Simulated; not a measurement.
Crystal: YHSe.

```
Y Se H
1.0
     3.84093    0.00000    0.00000
    -1.92047    3.32634    0.00000
     0.00000    0.00000    3.91555
Y Se H
1 1 1
Cartesian
  0.0000 0.0000 0.0000
  1.9205 1.1088 1.9578
  0.0000 2.2176 0.0000
```

The cell comes from a database or a generator and needn't be the stable form of this composition.

- Program: an electronic-structure code
- Task: single point
- Functional: PBE
- Potentials or basis: built-in PAW
- Cutoff: 420 eV (not typed: the program's choice for these potentials)
- k mesh: 8 × 8 × 7
- Occupations: fermi-dirac, width 0.05 eV
- Spin: no spin polarisation

On this cell: pressure 0.2 GPa; largest force under 0.003 eV/Å; band gap on the k mesh 1.60 eV, indirect (least direct gap 2.00 eV).

The same run follows on a disturbed copy (atoms moved at random, drawn with an rms of 0.05 Å):

```xyz
3
Lattice="3.8409 0.0000 0.0000 -1.9205 3.3263 0.0000 0.0000 0.0000 3.9155" Properties=species:S:1:pos:R:3 pbc="T T T"
Y     0.0229   -0.0346    0.0622
Se    1.9148    1.0941    1.9312
H    -0.0031    2.2166   -0.0510
```

What changes?

The energy moves by +10.3 meV/atom; pressure 0.5 GPa; largest force 0.612 eV/Å; band gap on the k mesh 1.62 eV, indirect (least direct gap 2.01 eV).

Forces on the atoms (eV/Å):
```
Y   -0.207  0.185 -0.545
Se   0.122 -0.070  0.438
H    0.085 -0.115  0.107
```

Stress tensor (GPa, compression positive):
```
 0.55 -0.03  0.11
-0.03  0.44 -0.07
 0.11 -0.07  0.56
```

Caveats: odd divisions of the mesh miss points on the zone boundary, where band edges often lie, so the gap on the mesh can be too wide.

A k mesh can miss the band edges.

Run times: of two timed runs behind this (PBE single point; inputs of 3 atoms), the shorter needed 1.8 s of wall time and the longer 8.5 s, on 2 threads of Arm Neoverse V1. Launch command: `dft run input.yaml --threads 2 --pin off --max-ram 5120MiB --backend cpu --events-out ev --progress --plain --runs-dir out`. The hosts were shared, so the times are rough. The program was a development build.
